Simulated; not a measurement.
# EuSe: how the settings move a single-point run

Aim: see which settings change the result for EuSe, by how much, and at what cost.

Method: reference: DFT, LDA+U, PAW with the program's default frozen-core files, scalar-relativistic.

1 further run of the same task is left out (it didn't finish).

## 1. Starting point

Symmetry: Fm-3m, No. 225, cubic system. The conventional cell has a = 6.191 Å, b = 6.191 Å, c = 6.191 Å, α = 90.00°, β = 90.00°, γ = 90.00°. Eu (site symmetry m-3m) is surrounded by 6 Se at 3.10 Å. Se (site symmetry m-3m) is surrounded by 6 Eu at 3.10 Å.

As a file:

```cif
data_structure
_symmetry_space_group_name_H-M 'Fm-3m'
_symmetry_Int_Tables_number 225
_cell_length_a 6.1910
_cell_length_b 6.1910
_cell_length_c 6.1910
_cell_angle_alpha 90.000
_cell_angle_beta 90.000
_cell_angle_gamma 90.000
_cell_volume 237.29
loop_
_atom_site_label
_atom_site_type_symbol
_atom_site_symmetry_multiplicity
_atom_site_Wyckoff_symbol
_atom_site_fract_x
_atom_site_fract_y
_atom_site_fract_z
_atom_site_occupancy
Eu1 Eu 4 a 0.00000 0.00000 0.00000 1
Se1 Se 4 b 0.50000 0.00000 0.00000 1
```

## 2. Baseline

input.yaml

```yaml
crystal:
  lattice:
    - [0.0, 3.0955, 3.0955]
    - [3.0955, 0.0, 3.0955]
    - [3.0955, 3.0955, 0.0]
  atoms:
    - { symbol: Eu, position: [0.0, 0.0, 0.0], spin: 7.0 }
    - { symbol: Se, position: [0.5, 0.5, 0.5] }
magnetization:
  spin_polarized: true
kpoints:
  mp_grid: { grid: [11, 11, 11] }
scf:
  occupations: { method: fermi_dirac, width: 0.05 }
hamiltonian:
  xc: lda
  pseudopotentials: { kind: paw }
  hubbard: { sites: [{ species: Eu, l: f, u_eff: 3 }] }
output:
  forces: true
  stress: true
  eigenvalues: true
  hubbard: { sites: [{ species: Eu, l: f }] }
  populations: true
  dos: { projected: true, de: 0.1, e_range: [-10, 8] }
```

Command:

```
$ dft run input.yaml --threads 1 --pin off --max-ram 3072MiB --backend cpu --events-out ev --progress --plain --runs-dir out
```

From the output:

```text
[...]
Basis set: ecut = 420 eV, 1211 PW (Γ)
[...]
Magnetic group: BNS 225.116 (UNI 1618), of the structure as read, at distance tolerance 3.9e-5 Å
k-points: 56 of 1331
[...]
SCF iter   1: F=—  HF=-13951.647238 eV  |F-HF|=—  |Δ(HF+E_count)|=         —  Δρ=4.29e-2 (↑4.29e-2 ↓3.15e-2)  dr2=1.32e0  dr2_m=4.33e-1  M=6.919 μB ∫|m|=6.995 μB  β_m=0.30  ethr=3.10e-3  ⟨swp⟩=6.0  Hψ=13008  notcnv=0  defer=4
preconditioner: auto → Kerker (q_TF=auto, 2.474 Å⁻¹)  [metal: Δε(μ)=0.103 eV  Ē_g=13.276 eV  σ=0.050 eV  W_gap=0.42  n_scr=14 (ndim 8)  ℏωp=22.1 eV  f_vac=0.000  D(μ)=0.37/eV (n_scr^D=0)]
[...]
SCF iter   2: F=—  HF=-13951.906811 eV  |F-HF|=—  |Δ(HF+E_count)|=   2.60e-1  Δρ=3.19e-2 (↑3.19e-2 ↓2.19e-2)  dr2=7.84e-1  dr2_m=2.19e-1  M=6.975 μB ∫|m|=7.066 μB  β_m=0.58  ethr=3.10e-3  ⟨swp⟩=2.5  Hψ=5476  notcnv=0  defer=1
[...]
SCF iter   5: F=—  HF=-13952.823538 eV  |F-HF|=—  |Δ(HF+E_count)|=   3.93e-6  Δρ=2.96e-5 (↑2.96e-5 ↓1.29e-5)  dr2=4.71e-7  dr2_m=1.34e-7  M=7.000 μB ∫|m|=7.122 μB  β_m=0.79  ethr=3.09e-8  ⟨swp⟩=2.0  Hψ=3710  notcnv=0
SCF iter   6: F=-13952.823538 eV  HF=-13952.823538 eV  |F-HF|=6.29e-8  |Δ(HF+E_count)|=   6.51e-8  Δρ=4.64e-6 (↑4.64e-6 ↓4.16e-6)  dr2=3.10e-8  dr2_m=6.80e-10  M=7.000 μB ∫|m|=7.122 μB  ethr=3.03e-10  ⟨swp⟩=4.0  Hψ=13279  notcnv=0
[...]
SCF converged after 14 iterations (8 of them in the search for the orbital order of the open f shells)
Magnetization: 7.0000 μB (20.0000 up, 13.0000 down)
[...]
Free energy (F): -13952.823538 eV
[...]
E sigma→0 (E₀):  -13952.823210 eV
[...]
Fermi energy:    9.654459 eV
[...]
  P = ⅓ Tr σ = -4.4051 GPa (-44.051 kbar)
[...]
```

It took 28 s on 1 thread of Arm Neoverse V1, shared host; peak memory 0.5 GiB.

## 3. Variant: lower_state_search standard

input.yaml: that of step 2 with these lines changed.

```diff
@@ -14,2 +14,3 @@
   occupations: { method: fermi_dirac, width: 0.05 }
+  lower_state_search: standard
 hamiltonian:
@@ -24,2 +25 @@
   populations: true
-  dos: { projected: true, de: 0.1, e_range: [-10, 8] }
```

Command:

```
$ dft run input.yaml --threads 1 --pin off --max-ram 3072MiB --backend cpu --events-out ev --progress --plain --runs-dir out
```

The program printed:

```text
Eu: projections on atomic orbitals take those of the free atom [Kr 4d10] 4f7 5s2 5p6 5d0 6s2, of charge +0.00 (hamiltonian.pseudopotentials.projection_atoms); the dataset's partial waves leave at most 1.0e-3 of an orbital's norm unspanned inside its sphere
Se: projections on atomic orbitals take those of the free atom [Ar] 3d10 4s2 4p4, of charge +0.00 (hamiltonian.pseudopotentials.projection_atoms); the dataset's partial waves leave at most 2.3e-6 of an orbital's norm unspanned inside its sphere
Engine: dft
Pseudopotentials: kind: paw
Pseudopotential: Eu, paw, valence charge 17, recommended cutoff 420 eV (normal)
Pseudopotential: Se, paw, valence charge 16, recommended cutoff 420 eV (normal)
Functional definition: SPW92
  exchange = slater_x
  correlation = pw_c
Crystal: 2 atoms, lattice volume = 59.323 Å³
Basis set: ecut = 420 eV, 1211 PW (Γ)
Bands: 27, of which v1, the nominal top of the filled ones, is band 17 counted from 1 (16 counted from 0)
Symmetry: 48 space group operations
Space group: Fm-3m (ITA 225), of the structure as read, at distance tolerance 3.9e-5 Å
Magnetic group: BNS 225.116 (UNI 1618), of the structure as read, at distance tolerance 3.9e-5 Å
k-points: 56 of 1331
Non-local potential: Eu, projectors of the file, l = 0: 3, l = 1: 2, l = 2: 2, l = 3: 3
Non-local potential: Se, projectors of the file, l = 0: 2, l = 1: 2, l = 2: 3, l = 3: 1
PAW form: soft (Blöchl's): semilocal exchange-correlation on the pseudo side does not see the compensation charge
PAW frozen core: Eu, regenerated for the run's functional, and the local potential with it (the file was generated under x = pbe(κ = 0.804, μ = 0.2195149727645171), c = pbe(β = 0.06672455060314922))
PAW frozen core: Se, regenerated for the run's functional, and the local potential with it (the file was generated under x = pbe(κ = 0.804, μ = 0.2195149727645171), c = pbe(β = 0.06672455060314922))
PAW one-centre angular grid: Eu, 590 points (default); XC on 64 Gauss nodes
PAW one-centre angular grid: Se, 590 points (default); XC on 64 Gauss nodes
Initial density: superposition of atomic densities (chi_scale 0.1, normalization cell)
Initial wavefunctions: pseudopotential atomic-orbital guess
Functional: x = slater, c = lda
SCF iter   1: F=—  HF=-13951.647238 eV  |F-HF|=—  |Δ(HF+E_count)|=         —  Δρ=4.29e-2 (↑4.29e-2 ↓3.15e-2)  dr2=1.32e0  dr2_m=4.33e-1  M=6.919 μB ∫|m|=6.995 μB  β_m=0.30  ethr=3.10e-3  ⟨swp⟩=6.0  Hψ=13008  notcnv=0  defer=4
preconditioner: auto → Kerker (q_TF=auto, 2.474 Å⁻¹)  [metal: Δε(μ)=0.103 eV  Ē_g=13.276 eV  σ=0.050 eV  W_gap=0.42  n_scr=14 (ndim 8)  ℏωp=22.1 eV  f_vac=0.000  D(μ)=0.37/eV (n_scr^D=0)]
spin=Collinear: Kerker preconditioning applied to the charge; magnetization (m = ρ↑ − ρ↓) channel mixes plain (no charge-response kernel on spin).
SCF iter   2: F=—  HF=-13951.906811 eV  |F-HF|=—  |Δ(HF+E_count)|=   2.60e-1  Δρ=3.19e-2 (↑3.19e-2 ↓2.19e-2)  dr2=7.84e-1  dr2_m=2.19e-1  M=6.975 μB ∫|m|=7.066 μB  β_m=0.58  ethr=3.10e-3  ⟨swp⟩=2.5  Hψ=5476  notcnv=0  defer=1
SCF iter   3: F=—  HF=-13952.785564 eV  |F-HF|=—  |Δ(HF+E_count)|=   8.79e-1  Δρ=9.45e-3 (↑9.45e-3 ↓5.24e-3)  dr2=1.50e-1  dr2_m=7.60e-3  M=7.000 μB ∫|m|=7.125 μB  β_m=0.75  ethr=2.38e-3  ⟨swp⟩=2.6  Hψ=6226  notcnv=0
SCF iter   4: F=—  HF=-13952.824964 eV  |F-HF|=—  |Δ(HF+E_count)|=   3.94e-2  Δρ=3.01e-3 (↑3.01e-3 ↓2.24e-3)  dr2=2.80e-2  dr2_m=6.32e-4  M=7.000 μB ∫|m|=7.126 μB  β_m=0.88  ethr=4.54e-4  ⟨swp⟩=2.8  Hψ=6248  notcnv=0
SCF iter   5: F=—  HF=-13952.821338 eV  |F-HF|=—  |Δ(HF+E_count)|=   3.63e-3  Δρ=5.44e-3 (↑5.44e-3 ↓1.02e-3)  dr2=1.46e-2  dr2_m=3.76e-3  M=7.000 μB ∫|m|=7.117 μB  β_m=0.69  ethr=8.50e-5  ⟨swp⟩=3.2  Hψ=7130  notcnv=0
SCF iter   6: F=—  HF=-13952.821017 eV  |F-HF|=—  |Δ(HF+E_count)|=   3.22e-4  Δρ=2.42e-3 (↑2.42e-3 ↓6.31e-4)  dr2=3.18e-3  dr2_m=7.18e-4  M=7.000 μB ∫|m|=7.118 μB  β_m=0.84  ethr=4.41e-5  ⟨swp⟩=2.3  Hψ=6613  notcnv=0
SCF iter   7: F=—  HF=-13952.823644 eV  |F-HF|=—  |Δ(HF+E_count)|=   2.63e-3  Δρ=1.06e-3 (↑1.06e-3 ↓2.71e-4)  dr2=7.56e-4  dr2_m=1.46e-4  M=7.000 μB ∫|m|=7.121 μB  β_m=0.70  ethr=9.63e-6  ⟨swp⟩=2.4  Hψ=5640  notcnv=0
SCF iter   8: F=—  HF=-13952.823517 eV  |F-HF|=—  |Δ(HF+E_count)|=   1.27e-4  Δρ=1.14e-4 (↑1.12e-4 ↓1.14e-4)  dr2=3.74e-5  dr2_m=7.35e-7  M=7.000 μB ∫|m|=7.121 μB  β_m=0.85  ethr=2.29e-6  ⟨swp⟩=2.1  Hψ=5535  notcnv=0
Initial density: handed on by an earlier stage of this run
iter 1 solved again at ethr=1.30e-7 eV; its pass at ethr=3.03e-6 eV (dr2=4.29e-5 eV) is discarded
SCF iter   1: F=—  HF=-13952.823528 eV  |F-HF|=—  |Δ(HF+E_count)|=         —  Δρ=1.98e-4 (↑1.98e-4 ↓1.14e-4)  dr2=5.63e-5  dr2_m=3.94e-6  M=7.000 μB ∫|m|=7.121 μB  ethr=1.30e-7  ⟨swp⟩=1.9  Hψ=22608  notcnv=0
iteration 1: the SCF starts in the orbital order of the open f shells that the search before it chose, by its bands or by converging an SCF in each of two, with that order's moments; no other order was found more than 0.2 meV higher (one found slightly lower counts as degenerate)
preconditioner: auto → none  [insulator: Δε(μ)=0.227 eV  Ē_g=12.941 eV  σ=0.050 eV  W_gap=0.51  n_scr=14 (ndim 8)  ℏωp=22.1 eV  f_vac=0.012  D(μ)=0.06/eV (n_scr^D=0)  ε∞_Penn≈3.9]
SCF iter   2: F=—  HF=-13952.823600 eV  |F-HF|=—  |Δ(HF+E_count)|=   7.24e-5  Δρ=4.88e-4 (↑4.88e-4 ↓1.04e-4)  dr2=2.11e-4  dr2_m=2.41e-5  M=7.000 μB ∫|m|=7.122 μB  β_m=0.30  ethr=1.30e-7  ⟨swp⟩=2.9  Hψ=6010  notcnv=0
preconditioner: auto → Kerker (q_TF=auto, 2.474 Å⁻¹)  [metal: Δε(μ)=0.040 eV  Ē_g=12.933 eV  σ=0.050 eV  W_gap=0.19  n_scr=14 (ndim 8)  ℏωp=22.1 eV  f_vac=0.016  D(μ)=0.06/eV (n_scr^D=0)]
spin=Collinear: Kerker preconditioning applied to the charge; magnetization (m = ρ↑ − ρ↓) channel mixes plain (no charge-response kernel on spin).
SCF iter   3: F=—  HF=-13952.823548 eV  |F-HF|=—  |Δ(HF+E_count)|=   5.19e-5  Δρ=1.04e-4 (↑1.04e-4 ↓6.69e-5)  dr2=3.21e-5  dr2_m=2.43e-7  M=7.000 μB ∫|m|=7.122 μB  β_m=0.33  ethr=1.30e-7  ⟨swp⟩=2.0  Hψ=5001  notcnv=0
SCF iter   4: F=—  HF=-13952.823542 eV  |F-HF|=—  |Δ(HF+E_count)|=   6.24e-6  Δρ=4.43e-5 (↑4.14e-5 ↓4.43e-5)  dr2=1.02e-5  dr2_m=6.81e-8  M=7.000 μB ∫|m|=7.122 μB  β_m=0.58  ethr=9.73e-8  ⟨swp⟩=1.0  Hψ=3024  notcnv=0
SCF iter   5: F=—  HF=-13952.823538 eV  |F-HF|=—  |Δ(HF+E_count)|=   3.93e-6  Δρ=2.96e-5 (↑2.96e-5 ↓1.29e-5)  dr2=4.71e-7  dr2_m=1.34e-7  M=7.000 μB ∫|m|=7.122 μB  β_m=0.79  ethr=3.09e-8  ⟨swp⟩=2.0  Hψ=3710  notcnv=0
SCF iter   6: F=-13952.823538 eV  HF=-13952.823538 eV  |F-HF|=6.29e-8  |Δ(HF+E_count)|=   6.51e-8  Δρ=4.64e-6 (↑4.64e-6 ↓4.16e-6)  dr2=3.10e-8  dr2_m=6.80e-10  M=7.000 μB ∫|m|=7.122 μB  ethr=3.03e-10  ⟨swp⟩=4.0  Hψ=13279  notcnv=0
SCF 1 converged in 6 iterations: F = -13952.823538 eV  dr2 = 3.10e-8
SCF converged after 14 iterations (8 of them in the search for the orbital order of the open f shells)
Magnetization: 7.0000 μB (20.0000 up, 13.0000 down)
Absolute magnetization: 7.1175 μB (∫|ρ↑−ρ↓|, with the PAW one-centre terms)
Spin contamination: 0.0086 ħ² per cell (⟨S²⟩ above its minimum at these occupations)
Per-site moments (μB) at R_I (Å): [(6.863643089777087, 1.27689375), (-0.05552980240490831, 1.27689375)]
Free energy (F): -13952.823538 eV
Harris-Foulkes:  -13952.823538 eV  (|F-HF|=6.29e-8)
Internal energy: -13952.822882 eV  (E = F + TS)
E sigma→0 (E₀):  -13952.823210 eV
Entropy (-TS):   -0.000656 eV (-0.328 meV/atom)
Fermi energy:    9.654459 eV
--- Per-component energies (eV) ---
  E_band       = -390.517186
  E_kinetic    = 470.218993
  E_local      = -4430.369893  (includes V_loc(G=0)·N_el)
  E_nonlocal   = -104.060284
  E_hartree    = 2001.283664
  E_xc         = -279.142252
  E_vxc        = -300.851133  (∫ρ·V_xc dr)
  E_hubbard    = 0.098757  (on-site DFT+U / exact-exchange correction)
  E_vhub       = -10.250468  (the Hubbard potential's part of the band-sum identity)
  E_paw        = -8018.868898  (= ΣΔE_a)
  E_vpaw       = -17.768997  (= ΣTr[D̂ρ^β])
  E_aug_tail   = -0.000616  (compensation charges beyond the density's cutoff)
  E_ewald      = -3595.334603
  E_core_change = 3.352251  (= ΣΔE_core)
  E_smearing   = -0.000656  (= −TS)
  E_closure    = 0.000000  (closes the sum)
  Σ components = -13952.823538   (vs F -13952.823538, Δ=0.00e0)
--- Forces (eV/Å), atoms counted from 1 ---
  atom   1  Eu    -0.00000000     0.00000000     0.00000000
  atom   2  Se    -0.00000000     0.00000000     0.00000000
  max |Σ_I F_I| component: 3.45e-30 eV/Å
--- Stress (GPa, compression-positive) ---
       -4.405098      -0.000000       0.000000
       -0.000000      -4.405098       0.000000
        0.000000       0.000000      -4.405098
  P = ⅓ Tr σ = -4.4051 GPa (-44.051 kbar)
--- Band table (eV; the first three rows and the last of 112) ---
  k-point 0 ↑: bands = ["-37.7801", "-37.7801", "-37.7751", "-37.7751", "-37.7751", "-30.8549", "-9.6641", "-9.6641", "-9.6641", "-3.3351", "7.6335", "7.6335", "7.6335", "8.8854", "9.0416", "9.0416", "9.0416", "9.6237", "9.6237", "9.6237", "10.6908", "11.3659", "11.3659", "11.3659", "12.1882", "12.1882", "17.1912"]
  k-point 1 ↑: bands = ["-37.7801", "-37.7801", "-37.7751", "-37.7751", "-37.7751", "-30.8542", "-9.6852", "-9.6654", "-9.6654", "-3.2822", "7.3423", "7.5609", "7.5609", "8.8883", "9.0299", "9.0299", "9.0420", "9.4082", "9.4983", "9.4983", "11.0774", "11.5130", "11.5130", "11.5919", "12.4962", "12.4962", "17.4854"]
  k-point 2 ↑: bands = ["-37.7801", "-37.7801", "-37.7750", "-37.7750", "-37.7750", "-30.8525", "-9.7406", "-9.6687", "-9.6687", "-3.1391", "6.6885", "7.3670", "7.3670", "8.8956", "9.0012", "9.0012", "9.0430", "9.2029", "9.2855", "9.2855", "11.3617", "11.8887", "11.8887", "12.5050", "13.2738", "13.2738", "18.1630"]
  k-point 55 ↓: bands = ["-37.7923", "-37.7922", "-37.7872", "-37.7872", "-37.7872", "-27.8893", "-7.6200", "-7.6048", "-7.5432", "-2.7923", "6.5431", "6.8745", "7.0129", "12.2324", "12.9097", "14.1863", "14.7784", "15.5861", "16.2983", "16.3009", "16.4744", "16.4860", "16.5095", "16.5476", "16.5625", "17.5131", "18.4740"]
Occupation matrices written to <dir>
--- Löwdin populations: 2 sites ---
  site symbol       q [e]    m [muB]
     0     Eu     16.7141     7.0750
     1     Se     16.2566    -0.0816
  spilling = 0.000888 (of n_electrons = 33.000000)
--- Occupation matrices: 1 shell (run DFT+U table (all-electron-ortho-atomic); ε = 1.30e-3) ---
  Eu0 f_4F: site group Oh (m-3m)
  Eu0 f_4F up     Tr n = 6.9495  λ = 0.990 0.990 0.990 0.995 0.995 0.995 0.995  [3× z3 0.33 (T1u 1.00) T1u(1.00) | 4× z(x2-y2) 0.25 (T2u 0.75) T2u(0.75)]
  Eu0 f_4F dn     Tr n = 0.0158  λ = 0.000 0.002 0.002 0.002 0.004 0.004 0.004  [xyz 1.00 (A2u 1.00) A2u(1.00) | 3× z(x2-y2) 0.33 (T2u 1.00) T2u(1.00) | 3× z3 0.33 (T1u 1.00) T1u(1.00)]
  Tr n, λ and their labels are of the run-group-symmetrised matrices; stabiliser: 48 of 96 elements of G0×{1,Θ} (closed), max defect 4.0e-15 at τ = 2.8e-4
```

It took 44 s on 1 thread of Arm Neoverse V1, shared host; peak memory 0.51 GiB.

The changed input (search for lower states) leaves the energy the same to the digits printed.

## 4. All runs together

```tsv
run	ending	energy change	pressure (GPa)	abs. moment (μB)	force (eV/Å)	cycles	time
reference	converged	0	-4.4	7.12	0.00	14	28 s
1: lower_state_search standard	converged	0.0 meV/atom	-4.4	7.12	0.00	14	44 s
```

Times don't compare one to one where runs were asked for different outputs or read a saved state (see the inputs); cycles may leave out searches for a lower state.

Residual by cycle in the longest SCF loop of each run; runs are numbered as in the table. The quantity is the density residual dr2, in eV.

```tsv
cycle	reference	run 1
1	1.32	1.32
2	0.784	0.784
3	0.15	0.15
4	0.028	0.028
5	0.0146	0.0146
6	0.00318	0.00318
7	7.6e-4	7.6e-4
8	3.7e-5	3.7e-5
```

What this shows: The changed input (search for lower states) leaves the energy the same to the digits printed.
